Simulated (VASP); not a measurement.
A VASP 6.6.1 single-point calculation on CsHgF3

INCAR

```
EDIFF = 1E-7
LASPH = .TRUE.
LREAL = .FALSE.
ISIF = 2
NSW = 0
GGA = PE
LWAVE = .FALSE.
LCHARG = .FALSE.
ISMEAR = -1
SIGMA = 0.02
IBRION = -1
NELM = 74
NBANDS = 29
PREC = Accurate
ENCUT = 35
```

KPOINTS

```
KPOINTS created by Atomic Simulation Environment
0
Gamma
6 6 6
0 0 0
```

POSCAR

```
Cs Hg F
 1.0000000000000000
     4.5853701826819844   -0.0000000000000000    0.0000000000000000
    -0.0000000000000000    4.5853701826819844   -0.0000000000000000
     0.0000000000000000   -0.0000000000000000    4.5853701826819844
 Cs  Hg  F
   1   1   3
Cartesian
  0.0000000000000000  0.0000000000000000 -0.0000000000000000
  2.2926850913409922  2.2926850913409922  2.2926850913409922
  0.0000000000000000  2.2926850913409922  2.2926850913409922
  2.2926850913409922 -0.0000000000000000  2.2926850913409922
  2.2926850913409922  2.2926850913409922  0.0000000000000000
```

The recommended PBE PAW datasets give the neutral cell 42 valence electrons.

Command

```
mpirun -np 1 vasp_std
```

OSZICAR

```
N       E                     dE             d eps       ncg     rms          rms(c)
```

Standard output (part)

```
POSCAR found type information on POSCAR CsHgF
 POSCAR found :  3 types and       5 ions
 LDA part: xc-table for (Slater+PW92), standard interpolation
 POSCAR, INCAR and KPOINTS ok, starting setup
 WAVECAR not read
 entering main loop
|     EEEEEEE  RRRRRR   RRRRRR   OOOOOOO  RRRRRR      ###     ###     ###     |
|     E        R     R  R     R  O     O  R     R     ###     ###     ###     |
|     E        R     R  R     R  O     O  R     R     ###     ###     ###     |
|     EEEEE    RRRRRR   RRRRRR   O     O  RRRRRR       #       #       #      |
|     E        R    R   R    R   O     O  R    R      ###     ###     ###     |
|     EEEEEEE  R     R  R     R  OOOOOOO  R     R     ###     ###     ###     |
|     EDDAV: Call to ZHEGV failed. Returncode = 14 2 16                       |
|       ---->  I REFUSE TO CONTINUE WITH THIS SICK JOB ... BYE!!! <----       |
```

VASP stopped with an error.

Problem. Why shouldn't this run be trusted?

Solution. Cutoff far too low. VASP stopped with an error.

Timing: the VASP run behind this (5 atoms in its input) lasted 1.2 s of wall time on one MPI rank of Intel Xeon Platinum 8488C. The host was shared with other jobs.
